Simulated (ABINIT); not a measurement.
# ZrO2 (Pca2_1) in ABINIT: band structure with r2SCAN

Aim: the band structure of ZrO2 with r2SCAN.

Everything below comes from runs of ABINIT 10.8.3 (patched build). Logs are shortened: lines on timing, memory, paths and dates and some standing lists are left out, and cuts for length are marked. The log counts tension as positive stress, the text compression.

## 1. The crystal as given

Symmetry: Pca2_1, No. 29, orthorhombic system. The conventional cell has a = 5.260 Å, b = 5.068 Å, c = 5.077 Å, α = 90.00°, β = 90.00°, γ = 90.00°. Zr (site symmetry 1) has 7 O at 2.05 to 2.26 Å as nearest neighbours. Around O (site symmetry 1) lie 4 Zr at 2.11 to 2.26 Å. O (site symmetry 1) has 3 Zr at 2.05 to 2.15 Å as nearest neighbours.

Measurements of this composition are mostly on another form, of space group No. 14.

## 2. Band structure, r2SCAN

The input, run.abi:

```
ndtset 2

pp_dirpath "./"
pseudos "Zr.GGA_PBE-JTH.xml, O.GGA_PBE-JTH.xml"

acell 9.9399594155 9.5771319996 9.5941395347
rprim
     1.0000000000     0.0000000000     0.0000000000
     0.0000000000     1.0000000000     0.0000000000
     0.0000000000     0.0000000000     1.0000000000
ntypat 2
znucl 40 8
natom 12
typat 1 1 1 1 2 2 2 2 2 2 2 2
xred
     0.5300000000     0.7330000000     0.2500000000
     0.4700000000     0.2670000000     0.7500000000
     0.0300000000     0.2670000000     0.2500000000
     0.9700000000     0.7330000000     0.7500000000
     0.7290000000     0.4630000000     0.5000000000
     0.2710000000     0.5370000000     0.0000000000
     0.2290000000     0.5370000000     0.5000000000
     0.7710000000     0.4630000000     0.0000000000
     0.8610000000     0.9320000000     0.3940000000
     0.1390000000     0.0680000000     0.8940000000
     0.3610000000     0.0680000000     0.3940000000
     0.6390000000     0.9320000000     0.8940000000
chkprim 0
chksymtnons 0
tolsym 1.0e-6

ecut 28.0
pawecutdg 50.0

ixc -497498
usekden 1
pawxcdev 0

occopt 3
tsmear 0.00183747

nstep 100

iomode 3
prtwf 0
prteig 0
prtebands 0
enunit 1
prtden1 1
prtkden1 1

kptopt1 1
ngkpt1 3 3 3
nshiftk1 1
shiftk1 0.0 0.0 0.0
nband1 58
tolvrs1 1.0e-7

iscf2 -2
getden2 1
getkden2 1
nband2 64
nbdbuf2 4
tolwfr2 1.0e-11
kptopt2 -9
ndivsm2 5
prteig2 1
prtvol2 -3
kptbounds2
     0.0000000000     0.0000000000     0.0000000000
     0.0000000000     0.5000000000     0.0000000000
     0.0000000000     0.5000000000     0.5000000000
     0.0000000000     0.0000000000     0.5000000000
     0.0000000000     0.0000000000     0.0000000000
     0.5000000000     0.0000000000     0.0000000000
     0.5000000000     0.5000000000     0.0000000000
     0.5000000000     0.5000000000     0.5000000000
     0.5000000000     0.0000000000     0.5000000000
     0.5000000000     0.0000000000     0.0000000000
```

Potentials or basis: JTH PAW PBE v2.0.

On the command line:

```console
> mpirun --bind-to none -np 4 abinit run.abi > log 2>&1
```

run.abo:

```text
.Version 10.8.3 of ABINIT
 DATASET    1 : space group Pc a 2_1 (# 29); Bravais oP (primitive ortho.)
================================================================================
 Values of the parameters that define the memory need for DATASET  1.
     intxc =       0    ionmov =       0      iscf =      17    lmnmax =      18
     lnmax =       6     mgfft =      48  mpssoang =       3    mqgrid =    3164
     natom =      12  nloc_mem =       2    nspden =       1   nspinor =       1
    nsppol =       1      nsym =       4    n1xccc =       1    ntypat =       2
    occopt =       3   xclevel =       2
       mpw =        6483          nfft =      110592          nkpt =           8
Pmy_natom=         3
 PAW method is used; the additional fine FFT grid is defined by:
   mgfftf=        64    nfftf =    262144
================================================================================
================================================================================

 DATASET    2 : space group Pc a 2_1 (# 29); Bravais oP (primitive ortho.)
================================================================================
 Values of the parameters that define the memory need for DATASET  2.
     intxc =       0    ionmov =       0      iscf =      -2    lmnmax =      18
     lnmax =       6     mgfft =      48  mpssoang =       3    mqgrid =    3164
     natom =      12  nloc_mem =       2    nspden =       1   nspinor =       1
    nsppol =       1      nsym =       4    n1xccc =       1    ntypat =       2
    occopt =       3   xclevel =       2
       mpw =        6491          nfft =      110592          nkpt =          46
Pmy_natom=         3
 PAW method is used; the additional fine FFT grid is defined by:
   mgfftf=        64    nfftf =    262144
================================================================================
================================================================================

--------------------------------------------------------------------------------
------------- Echo of variables that govern the present computation ------------
--------------------------------------------------------------------------------
 -outvars: echo values of preprocessed input variables --------
            acell      9.9399594155E+00  9.5771319996E+00  9.5941395347E+00 Bohr
              amu      9.12240000E+01  1.59994000E+01
          chkprim           0
      chksymtnons           0
             ecut      2.80000000E+01 Hartree
           enunit           1
           getden1          0
           getden2          1
          getkden1          0
          getkden2          1
             iscf1         17
             iscf2         -2
              ixc     -497498
           jdtset        1    2
           kptopt1          1
           kptopt2         -9
         kptrlatt        3    0    0      0    3    0      0    0    3
          kptrlen1     2.87313960E+01
          kptrlen2     3.00000000E+01
            natom          12
            nband1         58
            nband2         64
           nbdbuf1          0
           nbdbuf2          4
           ndtset           2
           ndivsm1          0
           ndivsm2          5
            ngfft          48      48      48
          ngfftdg          64      64      64
             nkpt1          8
             nkpt2         46
            nstep         100
             nsym           4
           ntypat           2
           occopt           3
        pawecutdg      5.00000000E+01 Hartree
         pawxcdev           0
        prtebands           0
           prteig1          0
           prteig2          1
          prtkden           1
           prtvol1          0
           prtvol2         -3
            prtwf           0
           shiftk1     0.00000000E+00  0.00000000E+00  0.00000000E+00
           shiftk2     5.00000000E-01  5.00000000E-01  5.00000000E-01
          spgroup          29
           tolsym      1.00000000E-06
           tolvrs1     1.00000000E-07
           tolvrs2     0.00000000E+00
           tolwfr1     0.00000000E+00
           tolwfr2     1.00000000E-11
           tsmear      1.83747000E-03 Hartree
            typat      1  1  1  1  2  2  2  2  2  2  2  2
[... 1325 lines left out ...]
- [  1.3900E-01,   6.8000E-02,   8.9400E-01,  O]
- [  3.6100E-01,   6.8000E-02,   3.9400E-01,  O]
- [  6.3900E-01,   9.3200E-01,   8.9400E-01,  O]
cartesian_forces: null
force_length_stats: {min: null, max: null, mean: null, }
...

 Integrated electronic density in atomic spheres:
 ------------------------------------------------
 Atom  Sphere_radius  Integrated_density
    1        2.22030          8.88605579
    2        2.22030          8.88605579
    3        2.22030          8.88605579
    4        2.22030          8.88605579
    5        1.41465          4.64480675
    6        1.41465          4.64480675
    7        1.41465          4.64480675
    8        1.41465          4.64480675
    9        1.41465          4.63009779
   10        1.41465          4.63009779
   11        1.41465          4.63009779
   12        1.41465          4.63009779

================================================================================

 ----iterations are completed or convergence reached----

 Mean square residual over all n,k,spin=   50.919E-13; max=  99.764E-13
 reduced coordinates (array xred) for   12 atoms
       0.530000000000      0.733000000000      0.250000000000
       0.470000000000      0.267000000000      0.750000000000
       0.030000000000      0.267000000000      0.250000000000
       0.970000000000      0.733000000000      0.750000000000
       0.729000000000      0.463000000000      0.500000000000
       0.271000000000      0.537000000000      0.000000000000
       0.229000000000      0.537000000000      0.500000000000
       0.771000000000      0.463000000000      0.000000000000
       0.861000000000      0.932000000000      0.394000000000
       0.139000000000      0.068000000000      0.894000000000
       0.361000000000      0.068000000000      0.394000000000
       0.639000000000      0.932000000000      0.894000000000

 cartesian coordinates (angstrom) at end:
    1      2.78779999809988     3.71484399747849     1.26924999913561
    2      2.47219999831498     1.35315599908152     3.80774999740684
    3      0.15779999989245     1.35315599908152     1.26924999913561
    4      5.10219999652241     3.71484399747849     3.80774999740684
    5      3.83453999738643     2.34648399840729     2.53849999827123
    6      1.42545999902843     2.72151599815273     0.00000000000000
    7      1.20453999917900     2.72151599815273     2.53849999827123
    8      4.05545999723586     2.34648399840729     0.00000000000000
    9      4.52885999691319     4.72337599679393     2.00033799863773
   10      0.73113999950167     0.34462399976608     4.53883799690896
   11      1.89885999870576     0.34462399976608     2.00033799863773
   12      3.36113999770909     4.72337599679393     4.53883799690896
 length scales=  9.939959415500  9.577131999600  9.594139534700 bohr
              =  5.259999996415  5.067999996560  5.076999996542 angstroms
 Eigenvalues (   eV  ) for nkpt=  46  k points:
 kpt#   1, nband= 64, wtk=  1.00000, kpt=  0.0000  0.0000  0.0000 (reduced coord)
 -41.22323  -41.15885  -41.15727  -41.15366  -19.16674  -19.15846  -19.14083  -18.69139
 -18.60360  -18.56767  -18.55960  -18.53391  -18.51119  -18.38125  -18.36539  -18.35728
 -10.86822   -9.77839   -9.65634   -9.63186   -8.83120   -8.79167   -8.75896   -8.55626
   2.61652    2.72821    2.83585    3.16189    3.35632    3.40404    4.83668    4.84910
   4.94979    5.07313    5.35937    5.48986    5.82601    5.83389    5.96289    6.32909
   6.50942    6.66541    6.77184    6.96125    7.10144    7.58268    7.75345    7.89332
  12.81030   12.83782   13.03475   13.36541   13.38010   13.60596   13.83013   14.13036
  14.34026   14.76363   14.80884   14.91512   15.10528   15.13783   15.75824   16.28545
 kpt#   2, nband= 64, wtk=  1.00000, kpt=  0.0000  0.1000  0.0000 (reduced coord)
 -41.22183  -41.15875  -41.15868  -41.15375  -19.15614  -19.14286  -19.12954  -18.69156
 -18.60634  -18.58860  -18.54613  -18.53938  -18.51369  -18.40388  -18.36944  -18.36253
 -10.82158   -9.75920   -9.65060   -9.61575   -8.84007   -8.79726   -8.78296   -8.59762
   2.69114    2.73814    2.83180    3.18475    3.21141    3.66829    4.74046    4.80154
   4.87097    5.02287    5.37263    5.45878    5.69796    5.92861    6.00866    6.31180
   6.56092    6.66908    6.78218    7.05262    7.12750    7.44353    7.72970    7.88492
  12.81909   12.88009   12.94629   13.24580   13.44870   13.68009   13.81124   14.12949
[... 383 lines left out ...]
   3.15023    3.15023    3.50733    3.50733    3.94482    3.94482    4.08515    4.08515
   4.56342    4.56342    5.31919    5.31919    5.71622    5.71622    5.97963    5.97963
   6.40652    6.40652    7.00447    7.00447    7.21358    7.21358    7.40894    7.40894
  12.93990   12.93990   13.34233   13.34233   13.49292   13.49292   13.76540   13.76540
  14.49825   14.49825   14.90450   14.90450   15.99363   15.99364   16.18288   16.18288
 kpt#  46, nband= 64, wtk=  1.00000, kpt=  0.5000  0.0000  0.0000 (reduced coord)
 -41.19412  -41.19412  -41.15241  -41.15241  -18.93647  -18.93647  -18.92185  -18.92185
 -18.76564  -18.76564  -18.55615  -18.55615  -18.46160  -18.46160  -18.43408  -18.43408
  -9.99635   -9.99635   -9.46919   -9.46919   -9.02817   -9.02817   -8.92813   -8.92813
   3.10343    3.10343    3.50919    3.50919    3.93390    3.93390    4.04537    4.04537
   4.57557    4.57557    5.33903    5.33903    5.70666    5.70666    6.04315    6.04315
   6.37058    6.37058    7.06852    7.06852    7.21210    7.21210    7.43781    7.43781
  12.97116   12.97116   13.33578   13.33578   13.48083   13.48083   13.78669   13.78669
  14.46036   14.46036   14.89244   14.89244   16.03940   16.03940   16.17955   16.17955

== END DATASET(S) ==============================================================
================================================================================

 -outvars: echo values of variables after computation  --------
            acell      9.9399594155E+00  9.5771319996E+00  9.5941395347E+00 Bohr
           etotal1    -2.6484562574E+02
            fcart1     1.6961943564E-05  3.8005622251E-03  2.2791790413E-03
                      -1.6961943564E-05 -3.8005622251E-03  2.2791790413E-03
                       1.6961943564E-05 -3.8005622251E-03  2.2791790413E-03
                      -1.6961943564E-05  3.8005622251E-03  2.2791790413E-03
                       1.2638875367E-03  5.8214239894E-04 -1.7268894707E-03
                      -1.2638875367E-03 -5.8214239894E-04 -1.7268894707E-03
                       1.2638875367E-03 -5.8214239894E-04 -1.7268894707E-03
                      -1.2638875367E-03  5.8214239894E-04 -1.7268894707E-03
                       3.6838280659E-03  2.5447575939E-03 -5.5228957058E-04
                      -3.6838280659E-03 -2.5447575939E-03 -5.5228957058E-04
                       3.6838280659E-03 -2.5447575939E-03 -5.5228957058E-04
                      -3.6838280659E-03  2.5447575939E-03 -5.5228957058E-04
           strten1    -6.6163094187E-05 -2.1343148626E-05 -6.2632961237E-05
                       0.0000000000E+00  0.0000000000E+00  0.0000000000E+00
           xangst      2.7877999981E+00  3.7148439975E+00  1.2692499991E+00
                       2.4721999983E+00  1.3531559991E+00  3.8077499974E+00
                       1.5779999989E-01  1.3531559991E+00  1.2692499991E+00
                       5.1021999965E+00  3.7148439975E+00  3.8077499974E+00
                       3.8345399974E+00  2.3464839984E+00  2.5384999983E+00
                       1.4254599990E+00  2.7215159982E+00  0.0000000000E+00
                       1.2045399992E+00  2.7215159982E+00  2.5384999983E+00
                       4.0554599972E+00  2.3464839984E+00  0.0000000000E+00
                       4.5288599969E+00  4.7233759968E+00  2.0003379986E+00
                       7.3113999950E-01  3.4462399977E-01  4.5388379969E+00
                       1.8988599987E+00  3.4462399977E-01  2.0003379986E+00
                       3.3611399977E+00  4.7233759968E+00  4.5388379969E+00
             xred      5.3000000000E-01  7.3300000000E-01  2.5000000000E-01
                       4.7000000000E-01  2.6700000000E-01  7.5000000000E-01
                       3.0000000000E-02  2.6700000000E-01  2.5000000000E-01
                       9.7000000000E-01  7.3300000000E-01  7.5000000000E-01
                       7.2900000000E-01  4.6300000000E-01  5.0000000000E-01
                       2.7100000000E-01  5.3700000000E-01  0.0000000000E+00
                       2.2900000000E-01  5.3700000000E-01  5.0000000000E-01
                       7.7100000000E-01  4.6300000000E-01  0.0000000000E+00
                       8.6100000000E-01  9.3200000000E-01  3.9400000000E-01
                       1.3900000000E-01  6.8000000000E-02  8.9400000000E-01
                       3.6100000000E-01  6.8000000000E-02  3.9400000000E-01
                       6.3900000000E-01  9.3200000000E-01  8.9400000000E-01
 Calculation completed.
```

Wall time 7.9 min (4 MPI ranks of Arm Neoverse V2, shared host); peak memory 1 GiB.

What came out:

```yaml
Free_energy: -7206.8166 eV
Pressure: 1.5 GPa
Largest_force: 0.232 eV/Å
Band_gap_on_the_k_mesh: 4.43 eV, indirect (least direct gap 4.64 eV)
Band_gap_along_the_path: 4.39 eV, indirect (least direct gap 4.51 eV)
Valence_electrons_inside_the_program's_atomic_spheres: Zr 8.89; O 4.64, 4.63
```

Forces on the atoms (eV/Å):
```
Zr   0.001  0.195  0.117
Zr  -0.001 -0.195  0.117
Zr   0.001 -0.195  0.117
Zr  -0.001  0.195  0.117
O    0.065  0.030 -0.089
O   -0.065 -0.030 -0.089
O    0.065 -0.030 -0.089
O   -0.065  0.030 -0.089
O    0.189  0.131 -0.028
O   -0.189 -0.131 -0.028
O    0.189 -0.131 -0.028
O   -0.189  0.131 -0.028
```

Stress tensor (GPa, compression positive):
```
1.95 0.00 0.00
0.00 0.63 0.00
0.00 0.00 1.84
```

Levels at the corners of the path, in eV from the valence-band top:
```tsv
point	band 46	band 47	band 48	band 49	band 50	band 51
Γ	-0.31	-0.14	0.00	4.92	4.94	5.14
X	-0.43	-0.19	-0.12	4.39	4.83	4.95
S	-0.96	-0.39	-0.39	4.47	4.47	4.77
Y	-0.40	-0.26	-0.26	4.56	4.56	5.06
Γ	-0.31	-0.14	0.00	4.92	4.94	5.14
Z	-0.68	-0.46	-0.46	5.08	5.08	5.44
U	-0.77	-0.50	-0.50	4.71	4.71	4.96
R	-0.85	-0.85	-0.85	4.59	4.59	4.59
T	-0.73	-0.73	-0.73	5.02	5.02	5.02
Z	-0.68	-0.46	-0.46	5.08	5.08	5.44
```

Caveat: the PAW data sets were made with another functional, which shifts forces and pressure a little.
